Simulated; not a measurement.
MnIr: single point with PBEsol

Crystal: MnIr.

```
CELL_PARAMETERS angstrom
2.72590 0.00000 0.00000
0.00000 2.72590 0.00000
0.00000 0.00000 3.64300
ATOMIC_POSITIONS crystal
Ir 0.00000 0.00000 0.00000
Mn 0.50000 0.50000 0.50000
```

| Item | Value |
| --- | --- |
| Program | unnamed code |
| Task | single point |
| Functional | PBEsol |
| Potentials or basis | built-in PAW |
| Cutoff | 420 eV (not typed: the program's choice for these potentials) |
| k mesh | 10 × 10 × 7 |
| Occupations | fermi-dirac, width 0.05 eV |
| Spin | collinear spin, random start |
| Starting moments | [0.43, 1.9] μB |

```json
{
 "Pressure": "-20.2 GPa",
 "Band gap on the k mesh": "none (metal or under the smearing width)",
 "Net moment": "1.56 μB per cell",
 "Absolute moment": "1.92 μB per cell",
 "Site moments": "Ir -0.13; Mn +1.69 μB"
}
```

Stress tensor (GPa, compression positive):
```
-22.89   0.00   0.00
  0.00 -22.89   0.00
  0.00   0.00 -14.96
```

Levels at points of the mesh, in eV from the Fermi level:
Spin up:
| k point | band 13 | band 14 | band 15 | band 16 | band 17 | band 18 | band 19 | band 20 | band 21 | band 22 |
| --- | --- | --- | --- | --- | --- | --- | --- | --- | --- | --- |
| (0.00, 0.00, 0.00) | -2.56 | -1.82 | -0.99 | -0.53 | 0.85 | 1.21 | 1.21 | 3.04 | 11.79 | 11.82 |
| (0.00, -0.50, 0.00) | -2.56 | -2.44 | -1.86 | -1.40 | -0.79 | -0.59 | 1.49 | 3.29 | 11.45 | 11.83 |
| (-0.50, -0.50, 0.00) | 0.12 | 0.42 | 0.90 | 1.25 | 1.25 | 1.85 | 1.85 | 1.93 | 8.83 | 11.62 |
Spin down:
```
             k point  band 11  band 12  band 13  band 14  band 15  band 16  band 17  band 18  band 19  band 20
  (0.00, 0.00, 0.00)    -5.74    -2.13    -2.13    -0.79    -0.21     1.02     1.94     2.10     2.10     3.22
 (0.00, -0.50, 0.00)    -3.99    -3.40    -1.96    -1.31    -1.03    -0.74     0.42     0.64     2.91     3.30
(-0.50, -0.50, 0.00)    -4.98    -4.93     1.83     1.84     1.88     2.01     2.01     2.05     2.25     2.25
```

Wall time 7.8 s on 2 threads of AMD EPYC 7R43 64-Core Processor (Zen 3), with other jobs on the host, peak memory 0.41 GiB.

Caveat: the PAW data sets come from PBE, with cores solved anew for the run's functional, which leaves a small shift of forces and pressure; the starting moments weren't kept. Spin-orbit coupling is left out, which matters for the levels of Ir.
